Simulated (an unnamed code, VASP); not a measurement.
## One calculation of W2C, two programs

POSCAR

```
W2C
1.0
    3.0700456420      0.0000000000      0.0000000000
   -1.5350228210      2.6587375167      0.0000000000
    0.0000000000      0.0000000000      4.6784280000
W C
2 1
Direct
    0.6666666667      0.3333333333      0.2536690000
    0.3333333333      0.6666666667      0.7463310000
    0.0000000000      0.0000000000      0.0000000000
```

Contents of INCAR.step1:

```
PREC = Accurate
ENCUT = 520
EDIFF = 1E-5
ISMEAR = -1
SIGMA = 0.05
LREAL = False
LASPH = True
NELM = 80
ALGO = Normal
ISIF = 2
LWAVE = True
LCHARG = False
NBANDS = 23
GGA = PE
```

File INCAR.step2:

```
PREC = Accurate
ENCUT = 520
EDIFF = 1E-6
ISMEAR = -1
SIGMA = 0.05
LREAL = False
LASPH = True
NELM = 80
ALGO = Normal
ISIF = 2
LWAVE = False
LCHARG = False
GGA = PE
LHFCALC = True
HFSCREEN = 0.2
AEXX = 0.05
PRECFOCK = Fast
NBANDS = 23
ISTART = 1
```

File KPOINTS:

```
regular mesh
0
Gamma
  5 5 3
```

The input input.yaml:

```yaml
crystal:
  lattice:
    - [3.070045642, 0.0, 0.0]
    - [-1.535022821, 2.6587375167, 0.0]
    - [0.0, 0.0, 4.678428]
  atoms:
    - { symbol: W, position: [0.6666666667, 0.3333333333, 0.253669] }
    - { symbol: W, position: [0.3333333333, 0.6666666667, 0.746331] }
    - { symbol: C, position: [0.0, 0.0, 0.0] }
hamiltonian:
  xc: { exchange: pbe, correlation: pbe, exx: { coeff: 0.05, omega: 0.2 } }
  pseudopotentials: { kind: paw }
kpoints:
  mp_grid: { grid: [5, 5, 3] }
scf:
  occupations: { method: fermi_dirac, width: 0.05 }
output:
  forces: true
  stress: true
  eigenvalues: true
```

The cell comes from a database or a generator and needn't be the stable form of this composition.

Alike in both runs: task single point; functional HSE(alpha, omega); k mesh 5 × 5 × 3; occupations fermi-dirac, width 0.05 eV; no spin polarisation.

```csv
,VASP,unnamed code
version,VASP 6.6.1,unnamed code
potentials or method,"VASP PAW PBE potentials, release 64 (W_sv, C)",unnamed-code PAW
plane-wave cutoff (eV),520,420
valence electrons in the cell,32,32
```

The unnamed code gave:

- gap on the k mesh at the Fermi level (eV): none
- pressure (GPa): -3.3
- largest component of the traceless stress (GPa): 1.49
- rms of the force components (eV/Å): 0.203

**Question.** Estimate VASP's values.

**Answer.** gap on the k mesh at the Fermi level (eV): none; pressure (GPa): -2.7; largest component of the traceless stress (GPa): 1.45; rms of the force components (eV/Å): 0.179.

Atom by atom the forces differ by 0.024 eV/Å (rms over components). A gap of «none» marks a metal or a gap that the smearing closes.

Caveats: the k mesh is coarse (spacing up to 0.47 Å⁻¹), so the values aren't converged, least of all with exact exchange; the PAW data sets were made with another functional, which shifts forces and pressure a little (VASP); the PAW data sets come from PBE, with cores solved anew for the run's functional, which leaves a small shift of forces and pressure (unnamed code); the thresholds are loose for stress (unnamed code). Spin-orbit coupling is left out, which matters for the levels of W.

Run times:

|  | VASP | unnamed code |
| --- | --- | --- |
| wall time | not given | 12 s |
| run on | 1 core | 2 threads |
| processor | Intel Xeon Platinum 8488C (Sapphire Rapids) | AMD EPYC 7R13 (Zen 3) |
| GPUs | none | 1 NVIDIA H100 GPU |
| launch command | `mpirun -np 1 vasp_std > vasp.out` | not recorded |

Each time is that of a single run on a host shared with other jobs, which can slow it. A time includes anything else that the run computed. The unnamed code was a development build.
